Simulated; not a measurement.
A plane-wave DFT run (scalar-relativistic PAW potentials unless the input names others): input and command.

```yaml
crystal:
  lattice:
    - [3.8856367915, 0.0, 0.0]
    - [-1.9428183957, 3.3650601713, 0.0]
    - [0.0, 0.0, 5.3603395572]
  atoms:
    - { symbol: Ni, position: [0.0, 0.0, 0.0] }
    - { symbol: Te, position: [0.6666666667, 0.3333333333, 0.7557278297] }
    - { symbol: Te, position: [0.3333333333, 0.6666666667, 0.2442721703] }
basis:
  ecutwfc: 420
kpoints:
  mp_grid: { grid: [12, 12, 8] }
hamiltonian:
  xc: pbe
scf:
  occupations: { method: gaussian, width: 0.1 }
output:
  forces: true
  eigenvalues: true
  stress: true
accuracy: low
```

```bash
dft run input.yaml --threads 1 --pin off --max-ram 2560MiB --backend cpu --events-out ev --progress --plain --runs-dir out
```

Abridged log:
```
Pseudopotentials: kind: paw
Pseudopotential: Ni, paw, valence charge 18, recommended cutoff 420 eV (normal)
Pseudopotential: Te, paw, valence charge 16, recommended cutoff 420 eV (normal)
Functional definition: PBE
Crystal: 3 atoms, lattice volume = 70.089 Å³
Basis set: ecut = 420 eV, 1397 PW (Γ), exchange–correlation on 54×54×72 points (8 copies of the dense FFT grid, shifted against one another)
Bands: 30, of which v1, the nominal top of the filled ones, is band 25 counted from 1 (24 counted from 0)
Symmetry: 12 space group operations
Space group: P-3m1 (ITA 164), of the structure as read, at distance tolerance 4.1e-5 Å
k-points: 131 of 1152
Initial density: superposition of atomic densities (neutral atoms: chi_scale 0, normalization atom), corrected by the library's trained network
Initial wavefunctions: pseudopotential atomic-orbital guess
Functional: x = pbe(κ = 0.804, μ = 0.21951497), c = pbe(β = 0.06672455)
SCF iter   1: F=—  HF=-19800.297817 eV  |F-HF|=—  |Δ(HF+E_count)|=         —  Δρ=3.95e-3  dr2=8.91e-3  ethr=1.77e-3  ⟨swp⟩=6.1  Hψ=16611  notcnv=0
SCF iter   2: F=—  HF=-19800.297728 eV  |F-HF|=—  |Δ(HF+E_count)|=   8.92e-5  Δρ=1.04e-3  dr2=3.74e-4  ethr=1.78e-5  ⟨swp⟩=2.1  Hψ=6866  notcnv=0  defer=2
SCF iter   3: F=—  HF=-19800.297789 eV  |F-HF|=—  |Δ(HF+E_count)|=   6.18e-5  Δρ=9.63e-4  dr2=5.36e-4  ethr=7.48e-7  ⟨swp⟩=2.0  Hψ=6986  notcnv=0  defer=2
SCF iter   4: F=—  HF=-19800.297741 eV  |F-HF|=—  |Δ(HF+E_count)|=   4.88e-5  Δρ=1.42e-4  dr2=6.47e-6  ethr=7.48e-7  ⟨swp⟩=2.4  Hψ=5574  notcnv=0  defer=2
SCF iter   5: F=—  HF=-19800.297718 eV  |F-HF|=—  |Δ(HF+E_count)|=   2.26e-5  Δρ=9.10e-5  dr2=3.91e-6  ethr=1.29e-8  ⟨swp⟩=2.0  Hψ=7132  notcnv=0  defer=2
SCF iter   6: F=-19800.297718 eV  HF=-19800.297718 eV  |F-HF|=1.27e-8  |Δ(HF+E_count)|=   3.67e-7  Δρ=1.01e-5  dr2=5.35e-8  ethr=2.00e-10  ⟨swp⟩=6.6  Hψ=19611  notcnv=0
SCF 1 converged in 6 iterations: F = -19800.297718 eV  dr2 = 5.35e-8
SCF converged after 6 iterations
Free energy (F): -19800.297718 eV
Harris-Foulkes:  -19800.297718 eV  (|F-HF|=1.27e-8)
Internal energy: -19800.288143 eV  (E = F + TS)
E sigma→0 (E₀):  -19800.292930 eV
Entropy (-TS):   -0.009575 eV (-3.192 meV/atom)
Fermi energy:    11.875468 eV
--- Forces (eV/Å), atoms counted from 1 ---
  atom   1  Ni     0.00000000     0.00000000     0.00000000
  atom   2  Te     0.00000000     0.00000000    -0.00960862
  atom   3  Te     0.00000000     0.00000000     0.00960862
--- Stress (GPa, compression-positive) ---
        0.026724       0.000000       0.000000
        0.000000       0.026724       0.000000
        0.000000       0.000000      -0.036228
  P = ⅓ Tr σ = 0.0057 GPa (0.057 kbar)
```

Apart from outputs, empty bands and the relaxation, which only the reference makes, the input differs from a reference run on usual settings in accuracy: not typed → "low". The reference, at the same geometry, ended its own course with pressure 0.01 GPa, largest force 0.010 eV/Å, no gap on the mesh. This run converged in 6 SCF iterations with an energy at zero smearing within 0.01 meV/atom of the reference's, pressure 0.01 GPa, largest force 0.010 eV/Å, no gap on the mesh. Its accuracy level is looser than usual, yet energy, pressure and forces hardly moved.

The run took 7.3 s on 1 thread of Intel(R) Xeon(R) 6975P-C (Granite Rapids) (shared host), peak memory 0.53 GiB.